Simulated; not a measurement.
# LuP under changes of volume

One of the cells (21.067 Å³/atom); the others are scaled copies at fixed shape and fractional positions:

```
Lu P
1.0
     0.00000    2.76186    2.76186
     2.76186    0.00000    2.76186
     2.76186    2.76186    0.00000
Lu P
1 1
Cartesian
  0.0000 0.0000 0.0000
  2.7619 2.7619 2.7619
```

The cell comes from a database or a generator and needn't be the stable form of this composition.

- Program: an electronic-structure code
- Functional: PBE
- Potentials or basis: all-electron LAPW, scalar-relativistic
- Cutoff: 228 eV (chosen from the basis error)
- Basis error allowed: 0.0005 eV/atom
- k mesh: 8 × 8 × 8
- Occupations: fermi-dirac, width 0.05 eV
- Spin: no spin polarisation

```tsv
volume (Å³/atom)	energy over the lowest point (meV/atom)	pressure (GPa)
19.803	23.90	6.3
20.224	10.40	4.0
20.646	2.61	2.0
21.067	0.00	0.1
21.488	2.11	-1.6
21.910	?	?
22.331	18.72	-4.6
```

**Question.** What does the run at 21.910 Å³/atom give?

**Answer.** Energy over the lowest point 8.50 meV/atom; pressure -3.2 GPa.

Worked out: A Birch-Murnaghan fit of order 3 (a polynomial in V^(-2/3)) to the other rows has its minimum at 21.08 Å³/atom with B0 = V·E''(V) = 89 GPa and B' = 3.9. It gives 8.49 meV/atom at 21.910 Å³/atom, against the run's 8.50, and -dE/dV = -3.2 GPa, against -3.2.

Energies are extrapolated to zero smearing.

Cost: 7 timed runs behind this (PBE single point; inputs of 2 atoms) took 14 to 15 s of wall time each (median 15 s), on one thread of Arm Neoverse N1. Launch command: `dft run input.yaml --threads 1 --pin off --max-ram 2560MiB --backend cpu --events-out ev --progress --plain --runs-dir out`. The hosts were shared, so the times are rough. The program was a development build.
